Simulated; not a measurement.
Set up this calculation, as the native input.

```
Task                : single point
Functional          : PBE
Potentials or basis : built-in PAW
Cutoff              : 420 eV (not typed: the program's choice for these potentials)
k mesh              : 9 × 9 × 8
Occupations         : fermi-dirac, width 0.05 eV
Spin                : no spin polarisation
```

TiRh:

```
CELL_PARAMETERS angstrom
2.98800 0.00000 0.00000
0.00000 2.98800 0.00000
0.00000 0.00000 3.35000
ATOMIC_POSITIONS crystal
Rh 0.99333 0.00013 0.00863
Ti 0.48819 0.50090 0.50897
```

The cell isn't the ideal one: atoms moved at random, drawn with an rms of 0.05 Å.

These files were run (other wordings do the same):

input.yaml

```yaml
crystal:
  lattice:
    - [2.988, 0.0, 0.0]
    - [0.0, 2.988, 0.0]
    - [0.0, 0.0, 3.35]
  atoms:
    - { symbol: Rh, position: [-0.006673, 0.000128, 0.008628] }
    - { symbol: Ti, position: [0.488191, 0.5009, 0.508975] }
hamiltonian:
  xc: pbe
  pseudopotentials: { kind: paw }
kpoints:
  mp_grid: { grid: [9, 9, 8] }
scf:
  occupations: { method: fermi_dirac, width: 0.05 }
output:
  forces: true
  stress: true
  eigenvalues: true
```

Potentials or basis: built-in PAW.

Command:

```console
$ dft run input.yaml --threads 2 --pin off --max-ram 5120MiB --backend cpu --events-out ev --progress --plain --runs-dir out
```

It gave:

| Quantity | Value |
| --- | --- |
| Pressure | 0.6 GPa |
| Largest force | 0.061 eV/Å |
| Band gap on the k mesh | none (metal or under the smearing width) |

Run time: 11 s on 2 threads of Intel(R) Xeon(R) Processor @ 2.70GHz, on a shared host, peak memory 0.51 GiB.
